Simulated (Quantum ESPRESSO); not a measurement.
Crystal: YCu.

```
Y Cu
1.0
     3.45812    0.00000    0.00000
     0.00000    3.45812    0.00000
     0.00000    0.00000    3.45812
Y Cu
1 1
Direct
  0.00000 0.00000 0.00000
  0.50000 0.50000 0.50000
```

The cell comes from a database or a generator and needn't be the stable form of this composition.

```yaml
Program: Quantum ESPRESSO 7.5
Task: single point
Functional: PBE
Potentials_or_basis: SSSP 1.3 efficiency PBE
Cutoff: 748 eV
Density_cutoff: 5987 eV
k_mesh: 8 × 8 × 8
Occupations: fermi-dirac, width 0.05 eV
Spin: no spin polarisation
```

On this cell: pressure 1.2 GPa; largest force zero by symmetry; band gap on the k mesh none (metal or under the smearing width).

The same run follows on a disturbed copy (atoms moved at random, drawn with an rms of 0.05 Å):

```
Y Cu
1.0
     3.45812    0.00000    0.00000
     0.00000    3.45812    0.00000
     0.00000    0.00000    3.45812
Y Cu
1 1
Cartesian
  0.0282 -0.0278 0.0517
  1.7444 1.7629 1.6966
```

Task: What does the disturbed cell give?

Result: The energy (extrapolated to zero smearing) moves by +7.9 meV/atom; pressure 1.4 GPa; largest force 0.304 eV/Å; band gap on the k mesh none (metal or under the smearing width).

Forces in eV/Å, atoms in the order of the input:
```
Y   -0.038  0.179 -0.242
Cu   0.038 -0.179  0.242
```

Stress tensor (GPa, compression positive):
```
 1.46 -0.03  0.04
-0.03  1.44 -0.20
 0.04 -0.20  1.43
```

Of two timed runs behind this (PBE single point; inputs of 2 atoms), the shorter took 24 s of wall time and the longer 88 s, on one thread of Arm Neoverse V2. Launch command of the longer: `OMP_NUM_THREADS=1 pw.x -in pw.in > pw.out`. The hosts were shared with other jobs.
